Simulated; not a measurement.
## Stationary points along a deformation path in ZnAg

Computed with an electronic-structure code, DFT PBE, scalar-relativistic, plane waves, PAW. Settings: plane waves to 420 eV, k-mesh 16×16×16 (Γ-centred), Gaussian smearing 0.15 eV. No spin polarisation. Energies are free energies at this smearing, counted from the undisturbed cell; pressure is positive in compression.

Reference structure (as given, not relaxed at this level; it stands at 2.6 GPa, and it needn't be the usual structure):

```xyz
2
Lattice="3.1560 0.0000 0.0000 0.0000 3.1560 0.0000 0.0000 0.0000 3.1560" Properties=species:S:1:pos:R:3 pbc="T T T"
Zn    1.5780    1.5780    1.5780
Ag    0.0000    0.0000    0.0000
```

At fixed volume and fractional coordinates, lengths along (0.577, 0.577, 0.577) are scaled against those across it; ρ is that ratio over its starting value. V = 15.717 Å³/atom. Δσ is the stress along the axis less the mean stress across it (compression positive).

```csv
ρ,ΔE (meV/atom),Δσ (GPa),space group
0.500,6909.2,512.43,R-3m
0.600,2633.7,232.77,R-3m
0.710,883.9,100.79,R-3m
1.000,0.0,0.00,Pm-3m
1.410,229.3,-14.19,R-3m
2.000,423.3,0.00,Fm-3m
```

Task: How does the stress give the slope of the energy, and where is the energy stationary?

Result: Along the path d ln(length) is 2/3 d ln ρ on the axis and −1/3 d ln ρ across it, so dE/d ln ρ = −(2/3) V Δσ: the energy falls with ρ where Δσ is positive. Δσ vanishes or changes sign at ρ = 1.000 (Pm-3m), a minimum at 0.0 meV/atom; at ρ = 2.000 (Fm-3m, an end of the scan), at 423.3 meV/atom. Pairs of stationary points between two samples would go unseen, and could change a minimum read from distant neighbours into a maximum. At ρ = 1.000, 2.000 the cell is cubic, where symmetry alone makes the stress isotropic and the slope zero.

In a metal these slopes depend on the k mesh and the smearing.

Timing: 6 of the runs behind this (PBE single point; inputs of 2 atoms) took 3.9 to 10 s of wall time each (median 7 s), on one thread (processor not recorded). Launch command: `dft run input.yaml --threads 1 --pin off --max-ram 1228MiB --backend cpu --events-out ev --progress --plain --runs-dir out`. The program was a development build.
